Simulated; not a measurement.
VO2:

```
CELL_PARAMETERS angstrom
2.93298 0.00000 0.00000
1.13605 7.27144 0.00000
1.28528 -0.00142 7.30289
ATOMIC_POSITIONS crystal
V 0.33290 0.81887 0.48142
V 0.82639 0.51852 0.81947
V 0.17361 0.48148 0.18053
V 0.66710 0.18113 0.51858
O 0.21481 0.63417 0.94617
O 0.82400 0.94611 0.36633
O 0.78519 0.36583 0.05383
O 0.17600 0.05389 0.63367
O 0.13002 0.29622 0.38050
O 0.51860 0.62102 0.29371
O 0.48140 0.37898 0.70629
O 0.86998 0.70378 0.61950
```

The cell comes from a database or a generator and needn't be the stable form of this composition.

```yaml
Program: an electronic-structure code
Task: relaxation of cell and atoms
Functional: PBE
Potentials_or_basis: built-in PAW
Cutoff: "420 eV (not typed: the program's choice for these potentials)"
k_mesh: 9 × 4 × 4
Occupations: fermi-dirac, width 0.05 eV
Spin: collinear spin, ferromagnetic start
Starting_moments: "[2.0, 2.0, 2.0, 2.0, 0.0, 0.0, 0.0, 0.0, 0.0, 0.0, 0.0, 0.0] μB"
```

At the start: volume 12.98 Å³/atom.

Task: How do energy, volume and symmetry change on relaxing?

Result: It ends after 12 steps and the volume is 12.15 Å³/atom (-6.4 %); space group I4/m (No. 87, to 0.05 Å); moment 4.00 μB per cell.

Step by step:
| step | energy change (eV) | largest force (eV/Å) | volume (Å³) |
| --- | --- | --- | --- |
| 1 | 0.0000 | 0.6803 | 155.75 |
| 2 | -0.2584 | 0.5957 | 151.15 |
| 3 | -0.4670 | 0.4617 | 144.84 |
| 4 | -0.5015 | 1.1995 | 146.76 |
| 5 | -0.5949 | 0.1166 | 146.69 |
| 6 | -0.6091 | 0.0496 | 146.55 |
| 7 | -0.6114 | 0.0154 | 146.29 |
| 8 | -0.6120 | 0.0110 | 146.17 |
| 9 | -0.6116 | 0.0013 | 146.27 |
| 10 | -0.5869 | 0.0016 | 146.27 |
| 11 | -0.5895 | 0.0070 | 145.79 |
| 12 | -0.5876 | 0.0071 | 145.79 |

Final structure:
```cif
data_structure
_symmetry_space_group_name_H-M 'P 1'
_symmetry_Int_Tables_number 1
_cell_length_a 2.8475
_cell_length_b 7.2953
_cell_length_c 7.2957
_cell_angle_alpha 87.830
_cell_angle_beta 78.749
_cell_angle_gamma 78.752
_cell_volume 145.79
loop_
_atom_site_label
_atom_site_type_symbol
_atom_site_fract_x
_atom_site_fract_y
_atom_site_fract_z
_atom_site_occupancy
V1 V 0.36281 0.81488 0.45977 1
V2 V 0.82250 0.54031 0.81492 1
V3 V 0.17750 0.45969 0.18508 1
V4 V 0.63719 0.18512 0.54023 1
O1 O 0.20318 0.64032 0.95343 1
O2 O 0.84354 0.95332 0.35971 1
O3 O 0.79682 0.35968 0.04657 1
O4 O 0.15646 0.04668 0.64029 1
O5 O 0.16180 0.29476 0.38175 1
O6 O 0.54353 0.61814 0.29485 1
O7 O 0.45647 0.38186 0.70515 1
O8 O 0.83820 0.70524 0.61825 1
```

Caveat: the plane-wave basis is chosen anew once the cell has moved, so the energies of steps on either side of that aren't comparable; the pressure holds a Pulay correction of +0.7 GPa for the finite cutoff.

The PBE cell relaxation behind this (12 atoms in its input) took 13 min on 4 threads of Intel Xeon at 2.5 GHz (Skylake/Cascade Lake), with a peak memory of 1.4 GiB. Launch command: `dft run input.yaml --threads 4 --pin off --max-ram 11264MiB --backend cpu --events-out ev --progress --plain --runs-dir out`. The host was shared, and the program was a development build.
